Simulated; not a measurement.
Runs of the program on TiTe. It takes space group P6_3/mmc (No. 194, hexagonal). Conventional cell: a = 3.842 Å, b = 3.842 Å, c = 6.403 Å, α = 90.00°, β = 90.00°, γ = 120.00°. Around Te (site symmetry -6m2) lie 6 Ti at 2.74 Å. Ti (site symmetry -3m) is surrounded by 6 Te at 2.74 Å.

```csv
level,gap on the mesh (eV),pressure (GPa),relaxed volume (Å³/atom)
PBE+D3(BJ),none,0.0,20.28
PBE+D4,none,0.0,20.68
PBE+D3(BJ)-ATM,none,0.0,(a)
PBE,none,0.0,21.39
```

Alike in all rows: task relaxation of cell and atoms; potentials or basis built-in PAW; no spin polarisation; cell relaxed; k mesh 8 × 8 × 4; cutoff (eV) 420; smearing fermi-dirac 0.05 eV.

Q: Estimate the missing entries.

A: (a) 20.42.

Caveats: the plane-wave basis is chosen anew once the cell has moved, so the energies of steps on either side of that aren't comparable; pairwise dispersion overbinds metals, which lowers pressure and volume (some runs).

A k mesh can miss the band edges, and the runs leave out spin-orbit coupling on Te.

A gap of «none» marks a metal or a gap under the smearing width.

Timing: 4 timed runs behind this (inputs of 4 atoms) needed 28 to 29 s of wall time each, on 2 threads of Arm Neoverse V1. Of these: PBE+D3(BJ) cell relaxation, 28 s; PBE+D4 cell relaxation, 29 s. The times give a sense of scale, and aren't a controlled comparison. The hosts were shared with other jobs. The program was a development build.
